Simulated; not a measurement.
# SrRh2: a trial structure relaxed, part 2 of 2

Where does SrRh2 go from the start given, structure reported for this formula (Fd-3m, No. 227)?

DFT PBE, scalar-relativistic, plane waves, PAW. Earlier steps stand in the parts before.

**3. Full relaxation**

The COD entry's cell or inner coordinates are ideal or old and differ from later refinements, so a difference from it is no clean test against experiment.

Contents of input.yaml:

```yaml
crystal:
  lattice:
    - [0.0, 3.8475, 3.8475]
    - [3.8475, 0.0, 3.8475]
    - [3.8475, 3.8475, 0.0]
  atoms:
    - { symbol: Sr, position: [0.5, 0.5, 0.5] }
    - { symbol: Sr, position: [0.75, 0.75, 0.75] }
    - { symbol: Rh, position: [0.125, 0.125, 0.125] }
    - { symbol: Rh, position: [0.625, 0.125, 0.125] }
    - { symbol: Rh, position: [0.125, 0.125, 0.625] }
    - { symbol: Rh, position: [0.125, 0.625, 0.125] }
basis:
  ecutwfc: 420
kpoints:
  mp_grid: { grid: [8, 8, 8] }
hamiltonian:
  xc: pbe
scf:
  occupations: { method: gaussian, width: 0.1 }
output:
  forces: true
  stress: true
  eigenvalues: true
relax:
  adjacent_minimum: "off"
  f_tol: 0.01
  max_steps: 80
  cell: { stress_tol: 0.05 }
```

The run is started by

```sh
> dft run input.yaml --threads 1 --pin off --max-ram 2560MiB --backend cpu --events-out ev --progress --plain --runs-dir out
```

Log:

```text
Warning: RAYON_NUM_THREADS=1 ignored (pool sized by the plan → 1); use --threads N
Engine: dft, aarch64-unknown-linux-gnu
Pseudopotentials: kind: paw
Pseudopotential: Sr, paw, valence charge 10, recommended cutoff 420 eV (normal), Sr.paw
Pseudopotential: Rh, paw, valence charge 17, recommended cutoff 420 eV (normal), Rh.paw
Functional definition: PBE
  parameter kappa = 0.804
  parameter beta = 0.06672455060314922
  exchange = pbe_x(kappa = kappa, mu = beta*pi^2/3)
  correlation = pbe_c(beta = beta)
Crystal: 6 atoms, lattice volume = 113.911 Å³
Basis set: ecut = 420 eV, 2229 PW (Γ), exchange–correlation on 80×80×80 points (8 copies of the dense FFT grid, shifted against one another)
Bands: 53, of which v1, the nominal top of the filled ones, is band 44 counted from 1 (43 counted from 0)
Symmetry: 48 space group operations
Space group: Fd-3m (ITA 227), of the structure as read, at distance tolerance 4.8e-5 Å
k-points: 29 of 512
Non-local potential: Sr, projectors of the file, l = 0: 3, l = 1: 2, l = 2: 2
Non-local potential: Rh, projectors of the file, l = 0: 3, l = 1: 2, l = 2: 2, l = 3: 1
PAW form: soft (Blöchl's): semilocal exchange-correlation on the pseudo side does not see the compensation charge
PAW one-centre angular grid: Sr, 110 points (default); XC on 64 Gauss nodes
PAW one-centre angular grid: Rh, 590 points (default); XC on 64 Gauss nodes
Initial density: superposition of atomic densities (neutral atoms: chi_scale 0, normalization atom), corrected by the library's trained network
Initial wavefunctions: pseudopotential atomic-orbital guess
Functional: x = pbe(κ = 0.804, μ = 0.2195149727645171), c = pbe(β = 0.06672455060314922)
SCF iter   1: F=—  HF=-32701.434091 eV  |F-HF|=—  |Δ(HF+E_count)|=         —  Δρ=1.51e-2  dr2=1.72e-1  ethr=1.77e-3  ⟨swp⟩=8.5  Hψ=6671  notcnv=0  defer=9
preconditioner: auto → Kerker (q_TF=auto, 2.613 Å⁻¹)  [metal: Δε(μ)=0.009 eV  Ē_g=7.918 eV  σ=0.100 eV  W_gap=0.05  n_scr=26 (ndim 8)  ℏωp=25.1 eV  f_vac=0.000  D(μ)=7.65/eV (n_scr^D=64)]
SCF iter   2: F=—  HF=-32701.419389 eV  |F-HF|=—  |Δ(HF+E_count)|=   1.47e-2  Δρ=6.39e-3  dr2=2.03e-2  ethr=1.96e-4  ⟨swp⟩=1.1  Hψ=1778  notcnv=0  defer=14
SCF iter   3: F=—  HF=-32701.417802 eV  |F-HF|=—  |Δ(HF+E_count)|=   1.59e-3  Δρ=1.27e-3  dr2=8.47e-4  ethr=2.31e-5  ⟨swp⟩=2.0  Hψ=1830  notcnv=0  defer=14
SCF iter   4: F=—  HF=-32701.417906 eV  |F-HF|=—  |Δ(HF+E_count)|=   1.04e-4  Δρ=2.14e-4  dr2=1.77e-5  ethr=9.63e-7  ⟨swp⟩=2.0  Hψ=2050  notcnv=0  defer=14
SCF iter   5: F=—  HF=-32701.417915 eV  |F-HF|=—  |Δ(HF+E_count)|=   9.27e-6  Δρ=4.85e-5  dr2=3.66e-6  ethr=2.01e-8  ⟨swp⟩=2.3  Hψ=2743  notcnv=0  defer=14
SCF iter   6: F=—  HF=-32701.417915 eV  |F-HF|=—  |Δ(HF+E_count)|=   2.97e-7  Δρ=7.48e-6  dr2=1.25e-7  ethr=4.16e-9  ⟨swp⟩=2.0  Hψ=1994  notcnv=0  defer=14
SCF iter   7: F=-32701.417915 eV  HF=-32701.417915 eV  |F-HF|=2.52e-8  |Δ(HF+E_count)|=   2.17e-8  Δρ=3.68e-6  dr2=3.26e-8  ethr=1.14e-10  ⟨swp⟩=9.3  Hψ=5996  notcnv=0
SCF 1 converged in 7 iterations: F = -32701.417915 eV  dr2 = 3.26e-8
relax step   1: F+E_penalty+E_count = -32701.41791460 eV  Δ(F+E_penalty+E_count) = +0.000e0 eV  max|allowed force component| = 1.012e-18 eV/Å  Δτ_max = 0.0000 Å  P = +2.490 GPa  Ω = 113.911 Å³  (7 SCF iters, dr2 threshold 1.00e-7 eV, accepted)
Crystal: 6 atoms, lattice volume = 118.716 Å³
Basis set: ecut = 420 eV, 2277 PW (Γ), exchange–correlation on 80×80×80 points (8 copies of the dense FFT grid, shifted against one another)
Initial density: handed on by an earlier stage of this run
Initial wavefunctions: those handed on with the density
iter 1 solved again at ethr=1.86e-4 eV; its pass at ethr=3.10e-3 eV (dr2=1.63e-1 eV) is discarded
SCF iter   1: F=—  HF=-32701.449684 eV  |F-HF|=—  |Δ(HF+E_count)|=         —  Δρ=8.35e-3  dr2=1.63e-1  ethr=1.86e-4  ⟨swp⟩=1.4  Hψ=7869  notcnv=0
preconditioner: auto → Kerker (q_TF=auto, 2.595 Å⁻¹)  [metal: Δε(μ)=0.017 eV  Ē_g=7.783 eV  σ=0.100 eV  W_gap=0.10  n_scr=26 (ndim 8)  ℏωp=24.6 eV  f_vac=0.000  D(μ)=7.95/eV (n_scr^D=64)]
SCF iter   2: F=—  HF=-32701.429021 eV  |F-HF|=—  |Δ(HF+E_count)|=   2.07e-2  Δρ=3.56e-3  dr2=3.99e-2  ethr=1.85e-4  ⟨swp⟩=1.0  Hψ=1537  notcnv=0
SCF iter   3: F=—  HF=-32701.422361 eV  |F-HF|=—  |Δ(HF+E_count)|=   6.66e-3  Δρ=1.02e-3  dr2=3.31e-3  ethr=4.54e-5  ⟨swp⟩=2.0  Hψ=1732  notcnv=0
SCF iter   4: F=—  HF=-32701.421446 eV  |F-HF|=—  |Δ(HF+E_count)|=   9.15e-4  Δρ=2.70e-4  dr2=1.70e-4  ethr=3.76e-6  ⟨swp⟩=2.0  Hψ=1985  notcnv=0
SCF iter   5: F=—  HF=-32701.421419 eV  |F-HF|=—  |Δ(HF+E_count)|=   2.73e-5  Δρ=6.31e-5  dr2=4.81e-6  ethr=1.93e-7  ⟨swp⟩=2.0  Hψ=2092  notcnv=0
SCF iter   6: F=—  HF=-32701.421420 eV  |F-HF|=—  |Δ(HF+E_count)|=   1.21e-6  Δρ=2.38e-5  dr2=6.65e-7  ethr=6.82e-10  ⟨swp⟩=8.0  Hψ=6747  notcnv=0
SCF iter   7: F=-32701.421420 eV  HF=-32701.421420 eV  |F-HF|=1.04e-8  |Δ(HF+E_count)|=   7.19e-8  Δρ=5.44e-6  dr2=3.05e-8  ethr=6.82e-10  ⟨swp⟩=4.4  Hψ=4877  notcnv=0
SCF 2 converged in 7 iterations: F = -32701.421420 eV  dr2 = 3.05e-8
relax step   2: F+E_penalty+E_count = -32701.42141990 eV  Δ(F+E_penalty+E_count) = -3.505e-3 eV  max|allowed force component| = 1.022e-17 eV/Å  Δτ_max = 0.0000 Å  P = -1.982 GPa  Ω = 118.716 Å³  energy of the carried Pulay correction = -1.469e-3 eV  (7 SCF iters, dr2 threshold 6.00e-7 eV, accepted)
Crystal: 6 atoms, lattice volume = 116.537 Å³
iter 1 solved again at ethr=3.95e-5 eV; its pass at ethr=3.10e-3 eV (dr2=3.48e-2 eV) is discarded
SCF iter   1: F=—  HF=-32701.441887 eV  |F-HF|=—  |Δ(HF+E_count)|=         —  Δρ=3.76e-3  dr2=3.24e-2  ethr=3.95e-5  ⟨swp⟩=1.0  Hψ=6575  notcnv=0
preconditioner: auto → Kerker (q_TF=auto, 2.604 Å⁻¹)  [metal: Δε(μ)=0.013 eV  Ē_g=7.814 eV  σ=0.100 eV  W_gap=0.07  n_scr=26 (ndim 8)  ℏωp=24.8 eV  f_vac=0.000  D(μ)=8.07/eV (n_scr^D=88)]
SCF iter   2: F=—  HF=-32701.437813 eV  |F-HF|=—  |Δ(HF+E_count)|=   4.07e-3  Δρ=1.63e-3  dr2=8.04e-3  ethr=3.68e-5  ⟨swp⟩=1.0  Hψ=1537  notcnv=0
SCF iter   3: F=—  HF=-32701.436518 eV  |F-HF|=—  |Δ(HF+E_count)|=   1.29e-3  Δρ=4.53e-4  dr2=5.72e-4  ethr=9.14e-6  ⟨swp⟩=2.0  Hψ=1785  notcnv=0
SCF iter   4: F=—  HF=-32701.436362 eV  |F-HF|=—  |Δ(HF+E_count)|=   1.56e-4  Δρ=1.26e-4  dr2=3.50e-5  ethr=6.51e-7  ⟨swp⟩=2.0  Hψ=2044  notcnv=0
SCF iter   5: F=—  HF=-32701.436358 eV  |F-HF|=—  |Δ(HF+E_count)|=   4.64e-6  Δρ=3.41e-5  dr2=1.42e-6  ethr=3.98e-8  ⟨swp⟩=2.0  Hψ=2036  notcnv=0
SCF iter   6: F=-32701.436358 eV  HF=-32701.436358 eV  |F-HF|=8.59e-10  |Δ(HF+E_count)|=   1.43e-7  Δρ=7.79e-6  dr2=6.43e-8  ethr=6.82e-10  ⟨swp⟩=7.1  Hψ=6484  notcnv=0
SCF 3 converged in 6 iterations: F = -32701.436358 eV  dr2 = 6.43e-8
relax step   3: F+E_penalty+E_count = -32701.43635782 eV  Δ(F+E_penalty+E_count) = -1.494e-2 eV  max|allowed force component| = 4.770e-18 eV/Å  Δτ_max = 0.0000 Å  P = -0.085 GPa  Ω = 116.537 Å³  energy of the carried Pulay correction = -8.104e-4 eV  (6 SCF iters, dr2 threshold 6.00e-7 eV, accepted)
Crystal: 6 atoms, lattice volume = 116.446 Å³
iter 1 solved again at ethr=5.45e-8 eV; its pass at ethr=3.10e-3 eV (dr2=4.79e-5 eV) is discarded
SCF iter   1: F=—  HF=-32701.436422 eV  |F-HF|=—  |Δ(HF+E_count)|=         —  Δρ=1.54e-4  dr2=5.46e-5  ethr=5.45e-8  ⟨swp⟩=2.3  Hψ=6066  notcnv=0
preconditioner: auto → Kerker (q_TF=auto, 2.604 Å⁻¹)  [metal: Δε(μ)=0.009 eV  Ē_g=7.827 eV  σ=0.100 eV  W_gap=0.05  n_scr=26 (ndim 8)  ℏωp=24.8 eV  f_vac=0.000  D(μ)=8.00/eV (n_scr^D=64)]
SCF iter   2: F=—  HF=-32701.436417 eV  |F-HF|=—  |Δ(HF+E_count)|=   4.65e-6  Δρ=6.59e-5  dr2=1.32e-5  ethr=5.45e-8  ⟨swp⟩=1.0  Hψ=1537  notcnv=0
SCF iter   3: F=—  HF=-32701.436410 eV  |F-HF|=—  |Δ(HF+E_count)|=   6.60e-6  Δρ=1.86e-5  dr2=1.10e-6  ethr=1.50e-8  ⟨swp⟩=2.0  Hψ=1727  notcnv=0
SCF iter   4: F=—  HF=-32701.436410 eV  |F-HF|=—  |Δ(HF+E_count)|=   3.06e-7  Δρ=5.11e-6  dr2=5.23e-8  ethr=1.25e-9  ⟨swp⟩=2.0  Hψ=1982  notcnv=0
iter 5 did not close the SCF: its close was put off for the readings that it lacked (scf_convergence_deferred on its scf_iter line)
SCF iter   5: F=-32701.436410 eV  HF=-32701.436410 eV  |F-HF|=1.67e-10  |Δ(HF+E_count)|=   7.58e-9  Δρ=1.13e-6  dr2=1.81e-9  ethr=5.95e-11  ⟨swp⟩=2.0  Hψ=2078  notcnv=0
SCF iter   6: F=-32701.436410 eV  HF=-32701.436410 eV  |F-HF|=8.00e-11  |Δ(HF+E_count)|=  2.69e-10  Δρ=4.09e-7  dr2=2.00e-10  ethr=2.06e-12  ⟨swp⟩=2.1  Hψ=5157  notcnv=0
SCF 4 converged in 6 iterations: F = -32701.436410 eV  dr2 = 2.00e-10
relax step   4: F+E_penalty+E_count = -32701.43640996 eV  Δ(F+E_penalty+E_count) = -5.215e-5 eV  max|allowed force component| = 4.313e-18 eV/Å  Δτ_max = 0.0000 Å  P = -0.001 GPa  Ω = 116.446 Å³  energy of the carried Pulay correction = -7.826e-4 eV  (6 SCF iters, dr2 threshold 1.80e-8 eV, accepted)
Initial wavefunctions: pseudopotential atomic-orbital guess (no wavefunctions were taken with the density)
iter 1 solved again at ethr=2.34e-6 eV; its pass at ethr=3.10e-3 eV (dr2=2.06e-3 eV) is discarded
SCF iter   1: F=—  HF=-32701.437007 eV  |F-HF|=—  |Δ(HF+E_count)|=         —  Δρ=1.58e-4  dr2=9.14e-7  ethr=2.34e-6  ⟨swp⟩=3.0  Hψ=10208  notcnv=0
eigensolver tolerance schedule: the retry pair's looser diagonalisation over-reported the residual by 2249.58 of it (diagonalisation noise at an unbounded share of the residual, at the tolerance the schedule requests for it); recorded, not acted on — ethr = c·dr2/N_el stays at c = 1.0e-1
SCF iter   2: F=—  HF=-32701.437119 eV  |F-HF|=—  |Δ(HF+E_count)|=   1.12e-4  Δρ=8.00e-5  dr2=2.14e-7  ethr=1.04e-9  ⟨swp⟩=3.2  Hψ=3455  notcnv=0
SCF iter   3: F=—  HF=-32701.437157 eV  |F-HF|=—  |Δ(HF+E_count)|=   3.81e-5  Δρ=5.84e-6  dr2=1.57e-9  ethr=2.43e-10  ⟨swp⟩=2.4  Hψ=2360  notcnv=0
SCF iter   4: F=—  HF=-32701.437157 eV  |F-HF|=—  |Δ(HF+E_count)|=   1.92e-7  Δρ=3.83e-7  dr2=7.26e-11  ethr=1.78e-12  ⟨swp⟩=2.0  Hψ=2298  notcnv=0
iter 5 did not close the SCF: its close was put off for the readings that it lacked (scf_convergence_deferred on its scf_iter line)
SCF iter   5: F=-32701.437157 eV  HF=-32701.437157 eV  |F-HF|=7.28e-12  |Δ(HF+E_count)|=  6.18e-11  Δρ=9.17e-8  dr2=7.48e-12  ethr=1.00e-12  ⟨swp⟩=1.0  Hψ=1537  notcnv=0
iter 6 did not close the SCF: its close was put off for the readings that it lacked (scf_convergence_deferred on its scf_iter line)
SCF iter   6: F=-32701.437157 eV  HF=-32701.437157 eV  |F-HF|=3.64e-12  |Δ(HF+E_count)|=    0.00e0  Δρ=1.75e-8  dr2=2.18e-13  ethr=1.00e-12  ⟨swp⟩=1.0  Hψ=1537  notcnv=0
iter 7 did not close the SCF: its close was put off for the readings that it lacked (scf_convergence_deferred on its scf_iter line)
SCF iter   7: F=-32701.437157 eV  HF=-32701.437157 eV  |F-HF|=3.64e-12  |Δ(HF+E_count)|=    0.00e0  Δρ=4.89e-9  dr2=2.98e-14  ethr=1.00e-12  ⟨swp⟩=1.0  Hψ=1537  notcnv=0
iter 8 did not close the SCF: its close was put off for the readings that it lacked (scf_convergence_deferred on its scf_iter line)
SCF iter   8: F=-32701.437157 eV  HF=-32701.437157 eV  |F-HF|=0.00e0  |Δ(HF+E_count)|=  3.64e-12  Δρ=1.40e-9  dr2=5.32e-16  ethr=1.00e-12  ⟨swp⟩=1.0  Hψ=1537  notcnv=0
SCF iter   9: F=-32701.437157 eV  HF=-32701.437157 eV  |F-HF|=7.28e-12  |Δ(HF+E_count)|=  7.28e-12  Δρ=3.02e-10  dr2=4.17e-17  ethr=1.00e-12  ⟨swp⟩=1.3  Hψ=3219  notcnv=0
SCF 5 converged in 9 iterations: F = -32701.437157 eV  dr2 = 4.17e-17
relax step   5: F+E_penalty+E_count = -32701.43715732 eV  Δ(F+E_penalty+E_count) = -7.474e-4 eV  max|allowed force component| = 5.638e-18 eV/Å  Δτ_max = 0.0000 Å  P = -0.003 GPa  Ω = 116.446 Å³  stress off target by 3.23e-3 GPa  SCF on the basis re-selected at this cell (its energy is not comparable with the rows above)  (9 SCF iters)
basis re-selected at this cell: Δ(F+E_penalty+E_count) = -7.474e-4 eV, ΔP = -0.002 GPa vs the last step (what re-selecting the basis moved, of the pressure what is left beyond the Pulay correction that the steps carried, after the strain that the cell walked since its last selection, with what the two solves' SCF thresholds leave and, on support functions, any second-order correction that the steps lacked; it is no measure of the basis error at this ecutwfc). This SCF's stress stands 3.23e-3 GPa from its target on what of the cell is left free (relax.cell.stress_tol is 5.00e-2 GPa) and its largest allowed force component is 5.64e-18 eV/Å (relax.f_tol is 1.00e-2 eV/Å): within both
SCF converged after 9 iterations
Free energy (F): -32701.437157 eV
Harris-Foulkes:  -32701.437157 eV  (|F-HF|=7.28e-12)
Internal energy: -32701.397162 eV  (E = F + TS)
E sigma→0 (E₀):  -32701.417160 eV
Entropy (-TS):   -0.039995 eV (-6.666 meV/atom)
Fermi energy:    14.853679 eV
--- Per-component energies (eV) ---
  E_band       = -815.092155
  E_kinetic    = 2789.101980
  E_local      = -10055.710405  (includes V_loc(G=0)·N_el)
  E_nonlocal   = 1831.784865
  E_hartree    = 3615.002371
  E_xc         = -1234.397634
  E_vxc        = -1438.341568  (∫ρ·V_xc dr)
  E_paw        = -19740.701142  (= ΣΔE_a)
  E_vpaw       = -1171.935307  (= ΣTr[D̂ρ^β])
  E_aug_tail   = 0.003538  (compensation charges beyond the density's cutoff)
  E_ewald      = -9906.480735
  E_smearing   = -0.039995  (= −TS)
  E_closure    = 0.000000  (closes the sum)
  Σ components = -32701.437157   (vs F -32701.437157, Δ=0.00e0)
--- Forces (eV/Å), atoms counted from 1 ---
  atom   1  Sr     0.00000000    -0.00000000    -0.00000000
  atom   2  Sr    -0.00000000     0.00000000     0.00000000
  atom   3  Rh    -0.00000000     0.00000000    -0.00000000
  atom   4  Rh     0.00000000     0.00000000    -0.00000000
  atom   5  Rh    -0.00000000     0.00000000     0.00000000
  atom   6  Rh    -0.00000000     0.00000000     0.00000000
  max |Σ_I F_I| component: 8.67e-19 eV/Å
--- Stress (GPa, compression-positive) ---
       -0.003227       0.000000       0.000000
        0.000000      -0.003227       0.000000
        0.000000      -0.000000      -0.003227
  P = ⅓ Tr σ = -0.0032 GPa (-0.032 kbar)
--- Band table (eV; the first three rows and the last of 29) ---
  k-point 0: bands = ["-62.8219", "-62.7622", "-62.7622", "-62.7622", "-31.1976", "-30.8438", "-30.8438", "-30.8438", "-30.6602", "-30.6602", "-30.5514", "-30.5514", "-30.5514", "-30.4834", "-30.4834", "-30.4834", "-19.3973", "-19.2056", "-1.7283", "-1.7283", "-1.7283", "-1.2358", "-1.2358", "-1.2358", "9.1813", "10.7100", "11.1090", "11.1090", "11.1090", "11.9730", "11.9730", "12.4951", "12.4951", "12.4951", "14.4800", "14.4800", "14.4800", "14.5563", "14.5563", "14.5563", "14.6285", "14.6285", "16.0887", "16.0887", "16.3282", "16.3282", "16.3282", "16.7056", "16.7056", "16.7056", "17.1601", "19.1204", "19.1204"]
  k-point 1: bands = ["-62.8202", "-62.7639", "-62.7622", "-62.7622", "-31.1854", "-30.8456", "-30.8394", "-30.8394", "-30.6574", "-30.6574", "-30.5628", "-30.5530", "-30.5530", "-30.4893", "-30.4893", "-30.4834", "-19.3916", "-19.2112", "-1.7354", "-1.7354", "-1.7253", "-1.2445", "-1.2271", "-1.2271", "9.3210", "10.8287", "11.1577", "11.1810", "11.1810", "12.0168", "12.0168", "12.4259", "12.5146", "12.5146", "14.3075", "14.3725", "14.3725", "14.4474", "14.4474", "14.5457", "14.6036", "14.6036", "15.6618", "15.6618", "16.3052", "16.3281", "16.5175", "16.5175", "16.8373", "17.1620", "17.1620", "19.0304", "19.0304"]
  k-point 2: bands = ["-62.8156", "-62.7684", "-62.7622", "-62.7622", "-31.1532", "-30.8512", "-30.8285", "-30.8285", "-30.6485", "-30.6485", "-30.5915", "-30.5594", "-30.5594", "-30.5033", "-30.5033", "-30.4834", "-19.3762", "-19.2261", "-1.7514", "-1.7514", "-1.7301", "-1.2514", "-1.2074", "-1.2074", "9.6867", "11.1350", "11.3205", "11.3625", "11.3625", "12.1531", "12.1531", "12.2746", "12.5975", "12.5975", "13.8512", "14.0255", "14.0255", "14.2195", "14.2195", "14.5202", "14.5813", "14.5813", "15.0729", "15.0729", "15.1139", "16.3280", "16.8175", "17.0918", "17.0918", "17.6516", "17.6516", "18.8234", "18.8234"]
  k-point 28: bands = ["-62.7921", "-62.7921", "-62.7622", "-62.7622", "-30.9885", "-30.9885", "-30.7781", "-30.7781", "-30.6429", "-30.6429", "-30.6025", "-30.6025", "-30.5487", "-30.5487", "-30.5227", "-30.5227", "-19.3006", "-19.3006", "-1.8518", "-1.8518", "-1.4854", "-1.4854", "-1.1121", "-1.1121", "11.3045", "11.3045", "11.9059", "11.9059", "12.2358", "12.2358", "12.3434", "12.3434", "12.9997", "12.9997", "13.0316", "13.0316", "13.4795", "13.4795", "13.5138", "13.5138", "14.2328", "14.2328", "14.2439", "14.2439", "15.0626", "15.0626", "16.3965", "16.3965", "18.6427", "18.6427", "18.9339", "18.9339", "20.1323"]
--- Relaxed structure (4 steps of the walk, 4 accepted, 1 SCFs on fresh bases) ---
  F+E_penalty+E_count = -32701.43715732 eV   max|allowed force component| = 5.638e-18 eV/Å   (the final SCF, on the basis selected at the relaxed cell)
  cell:  # Å, volume = 116.4461 Å³
    - [3.0731462504978014e-34, 3.875832892916061, 3.875832892916061]
    - [3.875832892916061, -2.9139158744698146e-34, 3.875832892916061]
    - [3.875832892916061, 3.875832892916061, -1.4012273090462873e-34]
  atoms:
    - { symbol: Sr, position: [0.5000000000000001, 0.5000000000000001, 0.5000000000000001] }
    - { symbol: Sr, position: [0.75, 0.75, 0.75] }
    - { symbol: Rh, position: [0.12500000000000003, 0.12500000000000003, 0.12500000000000003] }
    - { symbol: Rh, position: [0.625, 0.12500000000000003, 0.125] }
    - { symbol: Rh, position: [0.12500000000000003, 0.12500000000000003, 0.625] }
    - { symbol: Rh, position: [0.12500000000000003, 0.625, 0.125] }
```

Wall time 41 s (1 thread of Arm Neoverse V2, shared host); peak memory 0.45 GiB.

Relaxation path:

| step | energy from step 1 (eV/cell) | largest force component (eV/Å) | pressure (GPa) | volume (Å³) |
| --- | --- | --- | --- | --- |
| 1 | 0.0000 | 0.0000 | 2.49 | 113.91 |
| 2 | -0.0035 | 0.0000 | -1.98 | 118.72 |
| 3 | -0.0184 | 0.0000 | -0.08 | 116.54 |
| 4 | -0.0185 | 0.0000 | 0.00 | 116.45 |
| 5 | -0.0192 | 0.0000 | 0.00 | 116.45 |

Step 1 is the start. Step 5 repeats the geometry before it on a plane-wave basis chosen anew for that cell, so its energy need not be comparable with the rows above.

Lengths and angles in the start's conventional setting:

|  | before | after | change |
| --- | --- | --- | --- |
| a (Å) | 7.695 | 7.752 | +0.7 % |
| b (Å) | 7.695 | 7.752 | +0.7 % |
| c (Å) | 7.695 | 7.752 | +0.7 % |
| volume (Å³/atom) | 18.99 | 19.41 | +2.2 % |
| shortest distance (Å) | 2.721 | 2.741 | +0.7 % |
| space group (0.01 Å) | Fd-3m | Fd-3m | same |

Forces and stress were held to the start's 48 operations: a distortion of lower symmetry was not tested.

**4. Changing settings: hubbard.sites [{species: Rh, l: d, u_eff: 8.0}], hubbard.double_counting fll, occupations.method tetrahedron_uncorrected, width left out**

Contents of input.yaml:

```yaml
crystal:
  lattice:
    - [0.0, 3.8758328929, 3.8758328929]
    - [3.8758328929, 0.0, 3.8758328929]
    - [3.8758328929, 3.8758328929, 0.0]
  atoms:
    - { symbol: Sr, position: [0.5, 0.5, 0.5] }
    - { symbol: Sr, position: [0.75, 0.75, 0.75] }
    - { symbol: Rh, position: [0.125, 0.125, 0.125] }
    - { symbol: Rh, position: [0.625, 0.125, 0.125] }
    - { symbol: Rh, position: [0.125, 0.125, 0.625] }
    - { symbol: Rh, position: [0.125, 0.625, 0.125] }
basis:
  ecutwfc: 420
kpoints:
  mp_grid: { grid: [8, 8, 8] }
hamiltonian:
  xc: pbe
  hubbard: { sites: [{ species: Rh, l: d, u_eff: 8.0 }], double_counting: fll }
scf:
  occupations: { method: tetrahedron_uncorrected }
output:
  forces: true
  eigenvalues: true
  stress: true
```

The run is started by

```sh
> dft run input.yaml --threads 1 --pin off --max-ram 2560MiB --backend cpu --events-out ev --progress --plain --runs-dir out
```

Log, cut to the lines that bear on the results:

```text
Warning: RAYON_NUM_THREADS=1 ignored (pool sized by the plan → 1); use --threads N
Sr: projections on atomic orbitals take those of the free atom [Ar 3d10] 4s2 4p6 5s2, of charge +0.00 (hamiltonian.pseudopotentials.projection_atoms); the dataset's partial waves leave at most 2.8e-6 of an orbital's norm unspanned inside its sphere
[...]
  atom   3  Rh     0.00000000    -0.00000000    -0.00000000
  atom   4  Rh     0.00000000    -0.00000000     0.00000000
  atom   5  Rh     0.00000000    -0.00000000    -0.00000000
  atom   6  Rh     0.00000000    -0.00000000     0.00000000
[...]
--- Stress (GPa, compression-positive) ---
       -0.444180      -0.000000       0.000000
       -0.000000      -0.444180       0.000000
       -0.000000       0.000000      -0.444180
  P = ⅓ Tr σ = -0.4442 GPa (-4.442 kbar)
--- Band table (eV; the first three rows and the last of 29) ---
[...]
Occupation matrices written to <dir>
```

Run time: 12 s. Hardware: 1 thread of Arm Neoverse V2, shared host; peak memory 0.53 GiB.

```csv
run,ending,energy change,pressure (GPa),gap (eV),force (eV/Å),cycles,time
step 3,converged,0,0.0,0.00,0.00,-,41 s
variant,converged,+2.88 eV/atom (σ→0) (U changed: no physical gain or loss),-0.4,0.00,0.00,10,12 s
```

Changing the Hubbard U and smearing moves the energy by +2.88 eV/atom (σ→0 values), and the pressure goes from 0.0 to -0.4 GPa. The U term adds an energy of its own, so the shift says nothing about which run is better.

**5. Results**

The summary covers parts 1 to 2. Changes of volume or cell count from the first structure of part 1.

Formation energies count from the elements, computed with the same settings in runs not shown here.

```
                          quantity                                                                      value
               cell (conventional)  a = 7.752 Å, b = 7.752 Å, c = 7.752 Å, α = 90.00°, β = 90.00°, γ = 90.00°
                       space group                                                            Fd-3m (No. 227)
                            volume                                                              19.41 Å³/atom
                   gap on the mesh                                                               none (metal)
formation energy from the elements                                                             -0.236 eV/atom
```

What this shows: The space group stayed Fd-3m, and from the first guess the volume went from 18.99 to 19.41 Å³/atom. With -0.24 eV/atom it lies under the elements, which doesn't yet make it stable against other compounds of them.
